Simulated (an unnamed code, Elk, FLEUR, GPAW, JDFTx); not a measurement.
# Equation of state of WC under PBEsol

```
CELL_PARAMETERS angstrom
0.00000 2.19268 2.19268
2.19268 0.00000 2.19268
2.19268 2.19268 0.00000
ATOMIC_POSITIONS crystal
W 0.00000 0.00000 0.00000
C 0.50000 0.50000 0.50000
```

The cell is a database's computed one, not the measured one.

The cell was scaled at fixed shape and fractions and run with Elk, all-electron APW+lo, large basis; PBEsol, k mesh 10 × 10 × 10 on the cell of 2 atoms, fermi-dirac occupations of 0.05 eV, no spin polarisation, no spin-orbit coupling. Energies are those that the program minimises, any entropy of the smearing included. For a metal such a mesh isn't converged to the digits shown.

| V (Å³/atom) | energy over the lowest row (meV/atom) |
| --- | --- |
| 9.9096 | 14.28 |
| 10.1204 | 1.49 |
| 10.3313 | 0.00 |
| 10.5421 | 8.61 |
| 10.7530 | 26.31 |
| 10.9638 | ? |
| 11.1747 | 85.29 |

Question: Fit the third-order Birch-Murnaghan form, give V0, B0 and B′, and predict the energy left open.

Answer: With y = (V0/V)^(2/3), E = E0 + (9 V0 B0/16) [(y - 1)³ B′ + (y - 1)² (6 - 4y)]. Least squares through the rows shown give V0 = 10.2547 Å³/atom, E0 = -0.69 meV, B0 = 388.7 GPa (1 eV/Å³ = 160.218 GPa) and B′ = 4.31, with a largest miss of 0.01 meV. At V = 10.9638 the form with these constants gives 52.15 meV; the run gave 52.15 meV an atom. Other set-ups at this level, from all their volumes (Å³/atom, GPa): FLEUR, all-electron, FLAPW: V0 10.256, B0 388.7; GPAW, PAW data sets generated for this functional: V0 10.244, B0 390.8; JDFTx, PseudoDojo-SR-PBEsol-0.4.1-standard with smoothed tails: V0 10.267, B0 389.4; the unnamed code, all-electron LAPW, scalar-relativistic: V0 10.252, B0 388.8.

The cell is rocksalt WC, not the hexagonal structure that tungsten carbide adopts under ordinary conditions, so the fitted volume and stiffness shouldn't be read as those of the familiar hard material. The bulk modulus of 388.7 GPa is nevertheless very high, as expected from strong covalent W 5d–C 2p bonding combined with metallic W–W bonding. Compared with the rocksalt carbides of group 4, WC has two more valence electrons per formula unit. These enter metal d states above the filled p–d bonding band, which helps explain why tungsten prefers another structure.

The positive B′ reflects the usual stiffening under compression, as short-range repulsion grows. The open energy lies between fitted volumes, so its recovery confirms a smooth curve but says little about extrapolation. The close agreement among the set-ups supports the numerical result for this functional, not its accuracy against experiment. Nor does a minimum along uniform scaling establish that the rocksalt phase is stable against shear or phonon distortions.

Wall times with 2 atoms in the input, where recorded: PBEsol equation of state in the unnamed code, 93 s on one thread of Arm Neoverse V1. Each time covers all that its run computed. The hosts were shared, so the times are rough. The unnamed code was a development build.
